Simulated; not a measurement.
**Spin–orbit splittings in TlSe**

```yaml
crystal:
  lattice:
    - [3.75265, 0.00000, 0.00000]
    - [0.00000, 3.75265, 0.00000]
    - [0.00000, 0.00000, 3.75265]
  atoms:
    - { symbol: Tl, position: [0.50000, 0.50000, 0.50000] }
    - { symbol: Se, position: [0.00000, 0.00000, 0.00000] }
```

Atom numbers follow the list: Tl1, Se2.

Structure from Materials Project entry mp-10647 (possibly hypothetical), not relaxed further.

All numbers are computed: DFT, PBE, all-electron LAPW, scalar-relativistic; DFT, PBE, all-electron LAPW, Dirac equation with spin-orbit coupling.

Settings: a Γ-centred 9×9×9 k mesh, Fermi–Dirac smearing of 0.08 eV, basis error target 0.25 meV/atom, no spin polarisation.

Levels between -8 and 5 eV, each run counted from its own valence-band top where it has a gap, else its Fermi level. Scalar levels are listed once for both spins; with the coupling every spinor state is counted. Levels near the edges of the range can cross them.

Task: At Γ (0.000, 0.000, 0.000) the scalar-relativistic levels are -4.51, -1.00 (×3). What are they with spin–orbit coupling?

Result: -4.47 (×2), -1.40 (×2), -0.83 (×4).

Task: At M (0.500, 0.500, 0.000) the scalar-relativistic levels are -4.31, -3.67 (×2), 0.16. What are they with spin–orbit coupling?

Result: -4.25 (×2), -3.75 (×2), -3.66 (×2), 0.15 (×2).

Task: At X (0.000, 0.500, 0.000) the scalar-relativistic levels are -6.68, 0.04 (×2), 1.14, 1.79. What are they with spin–orbit coupling?

Result: -6.63 (×2), -0.15 (×2), 0.19 (×2), 1.17 (×2), 1.60 (×2), 4.96 (×2).

Of two timed runs behind this (inputs of 2 atoms), the shorter took 21 s of wall time and the longer 3.6 min, on one thread (processor not recorded). The program was a development build.
